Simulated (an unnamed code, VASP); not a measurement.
# MgTe in VASP and in the unnamed code

Contents of INCAR:

```
  PREC = Accurate
  ENCUT = 600
  EDIFF = 1E-7
  ISMEAR = -1
  SIGMA = 0.05
  LREAL = F
  LASPH = T
  NELM = 60
  ALGO = Normal
  ISIF = 3
  LWAVE = F
  LCHARG = F
  GGA = PE
  IBRION = 2
  NSW = 40
  EDIFFG = -0.005
```

Contents of KPOINTS:

```
regular mesh
0
Gamma
  7 7 4
```

The input POSCAR:

```
MgTe
1.0
    4.5200000000      0.0000000000      0.0000000000
   -2.2600000000      3.9144348251      0.0000000000
    0.0000000000      0.0000000000      7.3300000000
Te Mg
2 2
Direct
    0.6666666667      0.3333333333      0.8850000000
    0.3333333333      0.6666666667      0.3850000000
    0.6666666667      0.3333333333      0.5000000000
    0.3333333333      0.6666666667      0.0000000000
```

Contents of input.yaml:

```yaml
crystal:
  lattice:
    - [4.52, 0.0, 0.0]
    - [-2.26, 3.9144348251, 0.0]
    - [0.0, 0.0, 7.33]
  atoms:
    - { symbol: Te, position: [0.6666666667, 0.3333333333, 0.885] }
    - { symbol: Te, position: [0.3333333333, 0.6666666667, 0.385] }
    - { symbol: Mg, position: [0.6666666667, 0.3333333333, 0.5] }
    - { symbol: Mg, position: [0.3333333333, 0.6666666667, 0.0] }
hamiltonian:
  xc: pbe
  pseudopotentials: { kind: paw }
kpoints:
  mp_grid: { grid: [7, 7, 4] }
scf:
  occupations: { method: fermi_dirac, width: 0.05 }
output:
  forces: true
  stress: true
  eigenvalues: true
relax:
  f_tol: 0.01
  max_steps: 40
  cell: { stress_tol: 0.05 }
```

Alike in both runs: task relaxation of cell and atoms; functional PBE; k mesh 7 × 7 × 4; occupations fermi-dirac, width 0.05 eV; no spin polarisation.

|  | VASP | unnamed code |
| --- | --- | --- |
| version | VASP 6.6.1 | unnamed code |
| potentials or method | VASP PAW PBE potentials, release 54 (Te, Mg) | unnamed-code PAW |
| plane-wave cutoff (eV) | 600 | 420 |
| valence electrons in the cell | 16 | 52 |

```tsv
	VASP	unnamed code	unnamed code less VASP
gap on the k mesh at the Fermi level, each at its own relaxed structure (eV)	2.37	2.37	+0.006
relaxed volume (Å³/atom)	34.47	34.51	+0.048
relaxed cell length with the largest relative difference (Å)	7.499	7.506	+0.0069
energy change over the relaxation (meV/atom)	-18	-18	-0.1
```

The two sets of potentials don't hold the same shells in valence.

Caveats: spin-orbit coupling is left out, which moves the levels of the heavy elements; odd divisions of the mesh miss points on the zone boundary, where band edges often lie, so the gap on the mesh can be too wide (unnamed code); the plane-wave basis is chosen anew once the cell has moved, so the energies of steps on either side of that aren't comparable (unnamed code). PBE usually gives volumes a little too large and moduli too small. A hybrid or GW would open this gap; PBE tends to underestimate it.

Cost of the runs:

|  | VASP | unnamed code |
| --- | --- | --- |
| wall time | not given | 28 s |
| run on | 1 core | 1 thread |
| processor | Intel Xeon Platinum 8559C (Emerald Rapids) | Intel Xeon at 2.3 GHz |
| launch command | `mpirun -np 1 vasp_std > vasp.out` | `dft run input.yaml --threads 1 --pin off --max-ram 3584MiB --backend cpu --events-out ev --progress --plain --runs-dir out` |

Each run was timed once on a shared host, so it is rough. The unnamed code's time covers its whole relaxation, of 5 steps. The unnamed code was a development build.
